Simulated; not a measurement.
ZnS with Cl replacing S, one structure, two calculations

Cell: a supercell of ZnS (wurtzite type, P6_3mc) built from an entry of the Crystallography Open Database (COD), with the ions relaxed around the defect (PBE).

```cif
data_Zn16S15Cl
_symmetry_space_group_name_H-M 'P3m1'
_symmetry_Int_Tables_number 156
_cell_length_a 7.6220
_cell_length_b 7.6220
_cell_length_c 12.4680
_cell_angle_alpha 90.000
_cell_angle_beta 90.000
_cell_angle_gamma 120.000
loop_
_atom_site_label
_atom_site_type_symbol
_atom_site_symmetry_multiplicity
_atom_site_Wyckoff_symbol
_atom_site_fract_x
_atom_site_fract_y
_atom_site_fract_z
Zn1 Zn 1 a 0.0000 0.0000 0.9816
Zn2 Zn 1 a 0.0000 0.0000 0.5037
Zn3 Zn 3 d 0.9972 0.4986 0.0002
Zn4 Zn 3 d 0.9992 0.4996 0.5048
Zn9 Zn 3 d 0.1800 0.8200 0.2585
Zn10 Zn 3 d 0.1671 0.8329 0.7510
Zn15 Zn 1 c 0.6667 0.3333 0.2581
Zn16 Zn 1 c 0.6667 0.3333 0.7511
Cl Cl 1 a 0.0000 0.0000 0.1898
S18 S 1 a 0.0000 0.0000 0.6903
S19 S 3 d 0.9959 0.4979 0.1884
S20 S 3 d 0.0001 0.5000 0.6907
S25 S 3 d 0.1666 0.8334 0.4411
S26 S 3 d 0.1683 0.8317 0.9400
S31 S 1 c 0.6667 0.3333 0.4423
S32 S 1 c 0.6667 0.3333 0.9390
```

One atom of each set is listed.

First run. Level of theory: DFT, PBE, plane waves and PAW, scalar-relativistic, 420 eV cutoff, Γ-centred 3×3×2 k-points, Fermi–Dirac smearing 0.01 eV, cell charge +1.

| site | V_zz (10²¹ V/m²) | η |
| --- | --- | --- |
| Zn1 | 10.33 | 0.00 |
| Zn2 | -0.60 | 0.00 |
| Zn3 | 1.05 | 0.71 |
| Zn4 | -0.77 | 0.67 |
| Zn9 | 8.89 | 0.12 |
| Zn10 | 1.01 | 0.41 |
| Zn15 | -1.79 | 0.00 |
| Zn16 | 0.67 | 0.00 |
| Cl | -1.02 | 0.00 |
| S18 | 0.75 | 0.00 |
| S19 | -1.31 | 0.40 |
| S25 | 1.79 | 0.19 |
| S26 | 1.21 | 0.20 |
| S31 | 0.82 | 0.00 |

Second run. The same atoms and settings, except that the functional is r2SCAN and the cutoff is 500 eV.

Task: Given the first result, estimate the second.

Result: 

```tsv
site	V_zz	η	change of V_zz
Zn1	10.57	0.00	+0.24
Zn2	-0.61	0.00	-0.01
Zn3	1.09	0.70	+0.04
Zn4	-0.79	0.66	-0.02
Zn9	9.09	0.12	+0.20
Zn10	1.04	0.40	+0.03
Zn15	-1.83	0.00	-0.04
Zn16	0.68	0.00	+0.01
Cl	-0.97	0.00	+0.05
S18	0.72	0.00	-0.03
S19	-1.32	0.30	-0.01
S25	1.73	0.20	-0.06
S26	1.16	0.14	-0.05
S31	0.78	0.00	-0.04
```

The largest change of V_zz is on Zn1, from 10.33 to 10.57. In per cent, |V_zz| changes by +2 to +4 on Zn, -5 on Cl, -5 to 0 on S (all sites that start above 0.5). The table leaves out 2 of the 16 sites, with |V_zz| up to 0.39; their tensors move by 0.02 at most along any direction. The statements above cover all sites.

The defect repeats with the cell of 32 atoms, so it feels its images: sites between two images don't show the values beside a lone defect, and zeros or small values of η there can come from the images' arrangement. S and Zn carry a gradient in the pure host already, so the values there aren't the defect's effect alone. The relaxation keeps the site symmetry 3m of the start, so the impurity can move only along its axis; a start off the site could end lower. A uniform background compensates the cell's charge.
For the second run: With these PAW files V_zz is typically within 2 to 3 % of all-electron values, but misses above 10 % occur on Zn.

Cost: of two timed runs behind this (inputs of 32 atoms), the shorter took 4.7 min of wall time and the longer 5.5 min, on one thread of Arm Neoverse V2. Launch command: `dft run input.yaml --threads 1 --pin off --max-ram 3072MiB --backend cpu --events-out ev --progress --plain --runs-dir out`. The machines were shared with other jobs. The program was a development build.
